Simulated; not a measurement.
**Al2O3: a sublattice moved along a line**

Level of theory: DFT LDA, scalar-relativistic, plane waves, PAW. Cutoff 420 eV, Γ-centred 6×4×8 k-points, Gaussian smearing of 0.05 eV. No spin polarisation. Energies are free energies at this smearing, counted from the undisturbed cell; pressure is positive in compression.

The undisturbed cell (relaxed at this level; this form isn't the usual structure):

```xyz
10
Lattice="4.5926 0.0000 0.0000 0.0000 9.5731 0.0000 0.0000 0.0000 2.9746" Properties=species:S:1:pos:R:3 pbc="T T T"
Al    1.9008    3.1687    1.4873
Al    2.6918    6.4044    1.4873
Al    4.1971    1.6179    0.0000
Al    0.3955    7.9553    0.0000
O     3.3597    2.1318    1.4873
O     0.0000    0.0000    0.0000
O     3.5291    6.9184    0.0000
O     1.0634    2.6548    0.0000
O     1.2329    7.4413    1.4873
O     2.2963    4.7866    1.4873
```

Every O atom is moved by x along the Cartesian unit vector (0.470, -0.288, -0.834); the cell and all other atoms stay fixed.

| x (Å) | ΔE (meV/cell) | force along x on the moved atoms (eV/Å) | pressure (GPa) | gap on the mesh (eV) |
| --- | --- | --- | --- | --- |
| -0.1000 | 366.8 | 7.41 | 1.0 | 3.45 |
| -0.0500 | 91.0 | 3.65 | 0.2 | 3.47 |
| 0.0000 | 0.0 | 0.00 | 0.0 | 3.47 |
| 0.0125 | 5.7 | -0.91 | 0.0 | 3.47 |
| 0.0250 | 22.7 | -1.82 | 0.0 | 3.47 |
| 0.0375 | 51.1 | -2.73 | 0.1 | 3.47 |
| 0.0625 | 142.4 | -4.58 | 0.4 | 3.47 |
| 0.0750 | 205.4 | -5.51 | 0.6 | 3.46 |
| 0.0875 | 280.2 | -6.45 | 0.8 | 3.46 |

By symmetry 0.1000 repeats -0.1000, -0.0750 repeats 0.0750, 0.0500 repeats -0.0500, -0.0250 repeats 0.0250 in energy, with the opposite slope along the path.

Time and hardware: 9 of the runs behind this (LDA single point; inputs of 10 atoms) needed 2 to 5.5 s of wall time each (median 5.4 s), on 2 threads of AMD EPYC 9R45 (Zen 5). Launch command: `dft run input.yaml --threads 2 --pin off --max-ram 5120MiB --backend cpu --events-out ev --progress --plain --runs-dir out`. The hosts were shared, so the times are rough. The program was a development build.
